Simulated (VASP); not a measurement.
LiTaO3:

```
Li Ta O
1.0
     2.57700    1.48783    4.59433
    -2.57700    1.48783    4.59433
     0.00000   -2.97566    4.59433
Li Ta O
2 2 6
Direct
  0.28080 0.28080 0.28080
  0.78080 0.78080 0.78080
  0.00090 0.00090 0.00090
  0.50090 0.50090 0.50090
  0.11927 0.36370 0.72643
  0.72643 0.11927 0.36370
  0.36370 0.72643 0.11927
  0.22643 0.86370 0.61927
  0.86370 0.61927 0.22643
  0.61927 0.22643 0.86370
```

```yaml
Program: VASP 6.6.1
Task: relaxation of cell and atoms
Functional: PBE
Potentials_or_basis: VASP PAW PBE potentials, release 64 (Li_sv, Ta_pv, O)
Cutoff: 600 eV
k_mesh: 6 × 6 × 6
Occupations: gaussian, width 0.03 eV
Spin: no spin polarisation
```

At the start: pressure 5.7 GPa; volume 10.57 Å³/atom.

Task: How do energy, volume and symmetry change on relaxing?

Result: Over 13 steps the energy falls by 4.9 meV/atom and the volume is 10.83 Å³/atom (+2.4 %); space group R3c (No. 161, to 0.05 Å).

Step by step:
```
step  energy change (eV)  largest force (eV/Å)  pressure (GPa)  volume (Å³)
   1              0.0000                0.2869            5.68       105.69
   2              0.0531                0.5177           -7.31       111.53
   3             -0.0456                0.0909            0.06       107.99
   4             -0.0456                0.0856            0.17       107.94
   5             -0.0474                0.0400            0.07       108.11
   6             -0.0479                0.0490           -0.01       108.24
   7             -0.0482                0.0226           -0.07       108.26
   8             -0.0483                0.0183           -0.13       108.28
   9             -0.0483                0.0147            0.23       108.13
  10             -0.0484                0.0157            0.06       108.20
  11             -0.0484                0.0122            0.04       108.21
  12             -0.0485                0.0104            0.01       108.24
  13             -0.0486                0.0051           -0.03       108.27
```

Final structure:
```cif
data_structure
_symmetry_space_group_name_H-M 'P 1'
_symmetry_Int_Tables_number 1
_cell_length_a 5.5230
_cell_length_b 5.5230
_cell_length_c 5.5230
_cell_angle_alpha 56.066
_cell_angle_beta 56.066
_cell_angle_gamma 56.066
_cell_volume 108.27
loop_
_atom_site_label
_atom_site_type_symbol
_atom_site_fract_x
_atom_site_fract_y
_atom_site_fract_z
_atom_site_occupancy
Li1 Li 0.28194 0.28194 0.28194 1
Li2 Li 0.78194 0.78194 0.78194 1
Ta1 Ta 0.99993 0.99993 0.99993 1
Ta2 Ta 0.49993 0.49993 0.49993 1
O1 O 0.11850 0.36366 0.72707 1
O2 O 0.72707 0.11850 0.36366 1
O3 O 0.36366 0.72707 0.11850 1
O4 O 0.22707 0.86366 0.61850 1
O5 O 0.86366 0.61850 0.22707 1
O6 O 0.61850 0.22707 0.86366 1
```

Caveat: the cutoff is under 1.25 times the usual one of these potentials, so pressure, stress and relaxed cells hold a basis-set (Pulay) error.

Timing: the PBE cell relaxation behind this (10 atoms in its input) needed 9.5 min on 4 MPI ranks of AMD EPYC 7R43 (Zen 3). Launch command: `mpirun -np 4 vasp_std > vasp.out`. The host was shared with other jobs, which can slow a run.
